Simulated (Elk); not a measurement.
# SiRu (Pm-3m) in Elk: a series of runs

One crystal, SiRu, is run at these levels: PBEsol; tasks: equation of state.

Program: Elk 11.2.3 (patched build). These are calculated values, not measurements. Logs are shortened: lines on timing, memory, paths and dates and some standing lists are left out, and cuts for length are marked.

### Step 1. The crystal as given

The structure is cubic, space group Pm-3m (No. 221). The conventional cell has a = 2.916 Å, b = 2.916 Å, c = 2.916 Å, α = 90.00°, β = 90.00°, γ = 90.00°. Around Ru (site symmetry m-3m) lie 8 Si at 2.53 Å. Si (site symmetry m-3m) has 8 Ru at 2.53 Å as nearest neighbours.

The cell comes from a database or a generator and needn't be the stable form of this composition.

### Step 2. Equation of state, PBEsol, 11.66 Å³/atom (volume scaled by 0.94)

Input file elk.in:

```
tasks
  0

xctype
  22

rgkmax
  10.0

gmaxvr
  20.0

lmaxapw
  10

lmaxo
  8

nrmtscf
  1.5

nxlo
  2

lorbcnd
  .true.

nempty
  8

epspot
  1e-06

epsengy
  1e-05

maxscl
  120

stype
  3

swidth
  0.001837466

tforce
  .true.

sppath
  './'

avec
  5.39818150034 0.00000000000 0.00000000000
  0.00000000000 5.39818150034 0.00000000000
  0.00000000000 0.00000000000 5.39818150034

atoms
  2
  'Ru.in'
  1
  0.0000000000 0.0000000000 0.0000000000   0.000 0.000 0.000
  'Si.in'
  1
  0.5000000000 0.5000000000 0.5000000000   0.000 0.000 0.000

ngridk
  9 9 9
```

Input file Ru.in:

```
 'Ru'                                       : spsymb
 'ruthenium'                                : spname
  -44.0000                                  : spzn
   184239.3393                              : spmass
  0.301511E-06    2.4200    45.0592    600    : rminsp, rmt, rmaxsp, nrmt
  15                                        : nstsp
   1   0   1   2.00000  T                   : nsp, lsp, ksp, occsp, spcore
   2   0   1   2.00000  T
   2   1   1   2.00000  T
   2   1   2   4.00000  T
   3   0   1   2.00000  T
   3   1   1   2.00000  T
   3   1   2   4.00000  T
   3   2   2   4.00000  T
   3   2   3   6.00000  T
   4   0   1   2.00000  F
   4   1   1   2.00000  F
   4   1   2   4.00000  F
   4   2   2   4.00000  F
   4   2   3   3.00000  F
   5   0   1   1.00000  F
   1                                        : apword
    0.1500   0  F                           : apwe0, apwdm, apwve
   0                                        : nlx
   6                                        : nlorb
   0   2                                    : lorbl, lorbord
    0.1500   0  F                           : lorbe0, lorbdm, lorbve
    0.1500   1  F
   1   2                                    : lorbl, lorbord
    0.1500   0  F                           : lorbe0, lorbdm, lorbve
    0.1500   1  F
   2   2                                    : lorbl, lorbord
    0.1500   0  F                           : lorbe0, lorbdm, lorbve
    0.1500   1  F
   0   2                                    : lorbl, lorbord
    0.1500   0  F                           : lorbe0, lorbdm, lorbve
   -2.8048   0  T
   1   2                                    : lorbl, lorbord
    0.1500   0  F                           : lorbe0, lorbdm, lorbve
   -1.6670   0  T
   2   2                                    : lorbl, lorbord
    0.1500   0  F                           : lorbe0, lorbdm, lorbve
   -0.1922   0  T
```

Input file Si.in:

```
 'Si'                                       : spsymb
 'silicon'                                  : spname
  -14.0000                                  : spzn
   51196.73458                              : spmass
  0.534522E-06    2.0500    46.0261    400    : rminsp, rmt, rmaxsp, nrmt
   7                                        : nstsp
   1   0   1   2.00000  T                   : nsp, lsp, ksp, occsp, spcore
   2   0   1   2.00000  T
   2   1   1   2.00000  T
   2   1   2   4.00000  T
   3   0   1   2.00000  F
   3   1   1   1.00000  F
   3   1   2   1.00000  F
   1                                        : apword
    0.1500   0  F                           : apwe0, apwdm, apwve
   0                                        : nlx
  3    : nlorb
   0   2                                    : lorbl, lorbord
    0.1500   0  F                           : lorbe0, lorbdm, lorbve
    0.1500   1  F
   1   2                                    : lorbl, lorbord
    0.1500   0  F                           : lorbe0, lorbdm, lorbve
    0.1500   1  F
   2   2
    0.3000   0  F
    0.3000   1  F
```

Potentials or basis: APW+lo converged.

Command:

```sh
$ OMP_NUM_THREADS=2 elk
```

INFO.OUT:

```text
┌─────────────────────────┐
│ Elk code version 11.2.3 │
└─────────────────────────┘

All units are atomic (Hartree, Bohr, etc.)

┌─────────────────────────────────────────────────┐
│ Ground-state run starting from atomic densities │
└─────────────────────────────────────────────────┘

Lattice vectors :
   5.398181500       0.000000000       0.000000000
   0.000000000       5.398181500       0.000000000
   0.000000000       0.000000000       5.398181500

Reciprocal lattice vectors :
   1.163944804       0.000000000       0.000000000
   0.000000000       1.163944804       0.000000000
   0.000000000       0.000000000       1.163944804

Unit cell volume      :    157.3049712
Brillouin zone volume :    1.576874599

Muffin-tin inner radius fraction :   0.1000000000E-01

Nuclei treated as point charges

Species : 1 (Ru)
 parameters loaded from : Ru.in
 name : ruthenium
 nuclear charge    :   -44.00000000
 electronic charge :    44.00000000
 atomic mass :    184239.3393
 muffin-tin radius :    2.420000000
 number of radial points in muffin-tin :    897
 inner part over the whole radius :   0.9835022489E-02
 number on inner part of muffin-tin    :    643
 approximate nuclear radius :   0.8462081736E-04
 number of mesh points to nuclear radius :    333
 atomic positions (lattice), magnetic fields (Cartesian) :
  1 :   0.00000000  0.00000000  0.00000000    0.00000000  0.00000000  0.00000000

Species : 2 (Si)
 parameters loaded from : Si.in
 name : silicon
 nuclear charge    :   -14.00000000
 electronic charge :    14.00000000
 atomic mass :    51196.73458
 muffin-tin radius :    2.050000000
 number of radial points in muffin-tin :    597
 inner part over the whole radius :   0.9827699823E-02
 number on inner part of muffin-tin    :    420
 approximate nuclear radius :   0.5963282101E-04
 number of mesh points to nuclear radius :    197
 atomic positions (lattice), magnetic fields (Cartesian) :
  1 :   0.50000000  0.50000000  0.50000000    0.00000000  0.00000000  0.00000000

Total number of atoms per unit cell :    2
Total muffin-tin volume :    95.45253012
 ratio of muffin-tin to unit cell volume :   0.6067991964

Spin treatment :
 spin-unpolarised

Number of Bravais lattice symmetries :   48
Number of crystal symmetries         :   48
Crystal has inversion symmetry
Real symmetric eigensolver will be used

k-point grid :      9     9     9
k-point offset :    0.000000000       0.000000000       0.000000000
k-point set is reduced with full crystal symmetry group
Total number of k-points :       35

Muffin-tin radius times maximum |G+k| :    10.00000000
 using average radius
Maximum |G+k| for APW functions       :    4.474272931
Maximum (1/2)|G+k|²                   :    10.00955913
Maximum |G| for potential and density :    20.00000000
Constant for pseudocharge density :   12
 order of it for each species :   19  19
 order of it for pair densities of each species (exact exchange by exxq0 0: 21) :   19  16
Radial integration step length :    1

G-vector grid sizes :     35    35    35
Number of G-vectors :    21247

Maximum angular momentum used for
 APW functions            :   10
 outer part of muffin-tin :    8
 inner part of muffin-tin :    2

Total nuclear charge    :   -58.00000000
Total core charge       :    38.00000000
Total valence charge    :    20.00000000
Total excess charge     :    0.000000000
Total electronic charge :    58.00000000

Effective Wigner radius, rₛ :   0.8651178672

Number of empty states         :     16
Total number of valence states :     27
Total number of core states    :     38

Conduction state local-orbitals added automatically
Third-order local-orbitals added for an l without core states : F
Total number of local-orbitals :    221

Exchange-correlation functional :     22     0     0
 PBEsol, Phys. Rev. Lett. 100, 136406 (2008)
 gradient requirement :    1
 generalised gradient approximation (GGA)

Smearing type :    3
[... 16 lines left out ...]

Energies :
 Fermi                       :     0.39522018826687
 sum of occupied eigenvalues :     -2853.6320939840
 electron kinetic            :      4996.4564311574
 core electron kinetic       :      4865.5471142702
 Coulomb                     :     -9664.6006423655
 Coulomb potential           :     -7654.6069890819
 nuclear-nuclear             :     -651.80314341827
 electron-nuclear            :     -10387.784675013
 Madelung                    :     -5837.2971478245
 xc potential                :     -195.48153605949
 exchange                    :     -148.37224330854
 correlation                 :     -3.3153104530984
 electron entropic           :    -0.14531459858333E-03
 total energy                :     -4819.8319102843

Density of states at Fermi energy :    13.44024137
 (states/Hartree/unit cell)

Estimated indirect band gap :   0.4731502513E-02
 from k-point 34 to k-point 34
Estimated direct band gap   :   0.4731502513E-02
 at k-point 34

Charges :
 core                        :    38.00000000
 valence                     :    20.00000000
 interstitial                :    3.406901639
 muffin-tins (core leakage)
  species : 1 (Ru)
   atom 1                    :    42.39367914     ( -0.9404445187E-06)
  species : 2 (Si)
   atom 1                    :    12.19941922     (  0.3137999552E-02)
 total in muffin-tins        :    54.59309836
 total calculated charge     :    57.99702206
 total charge                :    58.00000000
 error                       :   0.2977940917E-02

┌─────────────────┐
│ Loop number : 2 │
└─────────────────┘

Energies :
 Fermi                       :     0.39630815056565
 sum of occupied eigenvalues :     -2853.6573870607
 electron kinetic            :      4996.4800757803
 core electron kinetic       :      4865.4406204899
 Coulomb                     :     -9664.7832617470
 Coulomb potential           :     -7654.4294815442
 nuclear-nuclear             :     -651.80314341827
 electron-nuclear            :     -10388.335471252
 Madelung                    :     -5837.5685209748
 xc potential                :     -195.70798129678
 exchange                    :     -148.38479279402
 correlation                 :     -3.3153927984887
 electron entropic           :    -0.13634761880637E-03
 total energy                :     -4820.0035079068

Density of states at Fermi energy :    12.61177009
 (states/Hartree/unit cell)

Estimated indirect band gap :   0.5077277751E-02
 from k-point 34 to k-point 34
Estimated direct band gap   :   0.5077277751E-02
 at k-point 34

Charges :
 core                        :    38.00000000
 valence                     :    20.00000000
 interstitial                :    3.398979234
 muffin-tins (core leakage)
  species : 1 (Ru)
   atom 1                    :    42.41006701     ( -0.9408894428E-06)
  species : 2 (Si)
   atom 1                    :    12.19095376     (  0.3137407868E-02)
 total in muffin-tins        :    54.60102077
 total calculated charge     :    57.99702249
 total charge                :    58.00000000
 error                       :   0.2977506956E-02

RMS change in Kohn-Sham potential (target) :   0.3685555246     (  0.1000000000E-05)
Absolute change in total energy (target)   :   0.1715976225     (  0.1000000000E-04)

[... 14 loops left out; their totals and residuals stand in TOTENERGY.OUT and RMSDVS.OUT ...]

┌──────────────────┐
│ Loop number : 17 │
└──────────────────┘

Energies :
 Fermi                       :     0.56954607679762
 sum of occupied eigenvalues :     -2845.8203642925
 electron kinetic            :      5002.7833190394
 core electron kinetic       :      4865.8950561148
 Coulomb                     :     -9669.8336674484
 Coulomb potential           :     -7648.9511381427
 nuclear-nuclear             :     -651.80314341827
 electron-nuclear            :     -10404.116500402
 Madelung                    :     -5845.3580983771
 xc potential                :     -199.65254518911
 exchange                    :     -148.76721801077
 correlation                 :     -3.3173427704540
 electron entropic           :    -0.13851529493877E-03
 total energy                :     -4819.1350477056

Density of states at Fermi energy :    12.23411593
 (states/Hartree/unit cell)

Estimated indirect band gap :   0.7854115892E-02
 from k-point 33 to k-point 35
Estimated direct band gap   :   0.2124402006E-01
 at k-point 34

Charges :
 core                        :    38.00000000
 valence                     :    20.00000000
 interstitial                :    3.145784772
 muffin-tins (core leakage)
  species : 1 (Ru)
   atom 1                    :    42.85208274     ( -0.9521073707E-06)
  species : 2 (Si)
   atom 1                    :    12.00213249     (  0.2950038475E-02)
 total in muffin-tins        :    54.85421523
 total calculated charge     :    57.99720204
 total charge                :    58.00000000
 error                       :   0.2797961886E-02

RMS change in Kohn-Sham potential (target) :   0.1068138675E-07 (  0.1000000000E-05)
Absolute change in total energy (target)   :   0.6349935575E-05 (  0.1000000000E-04)

Convergence targets achieved

┌──────────────────┐
│ Loop number : 18 │
└──────────────────┘

Energies :
 Fermi                       :     0.56954608847664
 sum of occupied eigenvalues :     -2845.8203636677
 electron kinetic            :      5002.7833198190
 core electron kinetic       :      4865.8950566760
 Coulomb                     :     -9669.8336675914
 Coulomb potential           :     -7648.9511382645
 nuclear-nuclear             :     -651.80314341827
 electron-nuclear            :     -10404.116500555
 Madelung                    :     -5845.3580984592
 xc potential                :     -199.65254522213
 exchange                    :     -148.76721801314
 correlation                 :     -3.3173427703426
 electron entropic           :    -0.13851529917757E-03
 total energy                :     -4819.1350470712

Density of states at Fermi energy :    12.23411633
 (states/Hartree/unit cell)

Estimated indirect band gap :   0.7854115271E-02
 from k-point 33 to k-point 35
Estimated direct band gap   :   0.2124402077E-01
 at k-point 34

Charges :
 core                        :    38.00000000
 valence                     :    20.00000000
 interstitial                :    3.145784769
 muffin-tins (core leakage)
  species : 1 (Ru)
   atom 1                    :    42.85208274     ( -0.9521071576E-06)
  species : 2 (Si)
   atom 1                    :    12.00213249     (  0.2950038445E-02)
 total in muffin-tins        :    54.85421523
 total calculated charge     :    57.99720204
 total charge                :    58.00000000
 error                       :   0.2797961857E-02

┌──────────────────────────────┐
│ Self-consistent loop stopped │
└──────────────────────────────┘

Warning : core states of species 2 leak from the muffin-tin :   0.2950038445E-02

Wrote STATE.OUT

Warning : forces can be off the total's slope at a low rgkmax or by a GGA

Forces :
 species :    1 (Ru)
  atom :    1
   Hellmann-Feynman          :     0.00000000    0.00000000    0.00000000
   IBS                       :    -0.00000000   -0.00000000    0.00000000
   total force               :     0.00000000   -0.00000000    0.00000000
   total magnitude           :     0.00000000
 species :    2 (Si)
  atom :    1
   Hellmann-Feynman          :     0.00000000    0.00000000    0.00000000
   IBS                       :    -0.00000000    0.00000000    0.00000000
   total force               :    -0.00000000    0.00000000    0.00000000
   total magnitude           :     0.00000000
```

Run time: 30 s. Hardware: 2 threads of Arm Neoverse V1, shared host; peak memory 0.13 GiB.

What came out:

- Free energy: -131135.3451 eV
- Band gap on the k mesh: none (metal or under the smearing width)
- Density of states at the Fermi level: 0.45 states/eV per cell

Caveat: some core charge leaks from the spheres.

[end of part 1 of 2]
